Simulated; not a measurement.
## How far is PAW off for RbLaS₂?

```
Rb La S
1.0
     2.15675    1.24520    7.65905
    -2.15675    1.24520    7.65905
     0.00000   -2.49040    7.65905
Rb La S
1 1 2
Cartesian
  0.0000 0.0000 0.0000
  0.0000 0.0000 11.4886
  0.0000 0.0000 17.6227
  0.0000 0.0000 5.3545
```

Atom numbers follow the list: Rb1, La2, S3, S4.

Structure from Materials Project entry mp-9361 (possibly hypothetical), not relaxed further.

No spin–orbit coupling, which matters for the heavy atoms here.

Levels of theory: DFT, PBE, PAW with the program's default frozen-core files, scalar-relativistic; DFT, PBE, all-electron PAW with datasets made for the crystal, scalar-relativistic; DFT, PBE, all-electron LAPW, scalar-relativistic.

For PAW: a Γ-centred 7×7×7 k mesh, Fermi–Dirac smearing of 0.02 eV, cutoff 420 eV, no spin polarisation. The crystal-made all-electron datasets (AE datasets) take a cutoff of 240 eV at this cell. LAPW targets a basis error of 1 meV/atom. The runs share mesh, smearing and spin set-up. Plane-wave (PAW) pressures include the program's estimate of the Pulay term.

Stress and pressure are positive in compression.

Spin–orbit coupling is left out, which moves gradients at and beside heavy atoms by some per cent and at worst by a factor of two.

Levels count from the top of the valence band.

```csv
quantity,PAW,AE datasets,LAPW
pressure (GPa),0.30,0.31,0.31
stress xx (GPa),0.32,0.33,0.33
stress zz (GPa),0.25,0.26,0.26
"force on S3, z (eV/Å)",0.037,0.035,0.035
band gap (eV),2.653,2.653,2.653
highest filled level at Γ (eV),0.000,0.000,0.000
lowest empty level at Γ (eV),3.619,3.630,3.631
highest filled level at F (eV),-0.204,-0.205,-0.205
lowest empty level at F (eV),2.653,2.653,2.653
highest filled level at S0 (eV),-0.343,-0.343,-0.343
lowest empty level at S0 (eV),3.352,3.357,3.357
field gradient Vzz at Rb1 (10²¹ V/m²),?,-4.42,–
field gradient Vzz at La2 (10²¹ V/m²),?,?,–
field gradient Vzz at S3 (10²¹ V/m²),0.43,0.43,–
```

Q: What belongs in the row "field gradient Vzz at La2 (10²¹ V/m²)", column "AE datasets"?

A: 6.71.

Q: What belongs in the row "field gradient Vzz at La2 (10²¹ V/m²)", column "PAW"?

A: 6.62.

Q: What belongs in the row "field gradient Vzz at Rb1 (10²¹ V/m²)", column "PAW"?

A: -4.49.

Run times: 3 timed runs behind this (inputs of 4 atoms) took 39 to 78 s of wall time each, on one thread of Arm Neoverse V2. Launch command: `dft run input.yaml --threads 1 --pin off --max-ram 4096MiB --backend cpu --events-out ev --progress --plain --runs-dir out`. The hosts were shared with other jobs. The program was a development build.
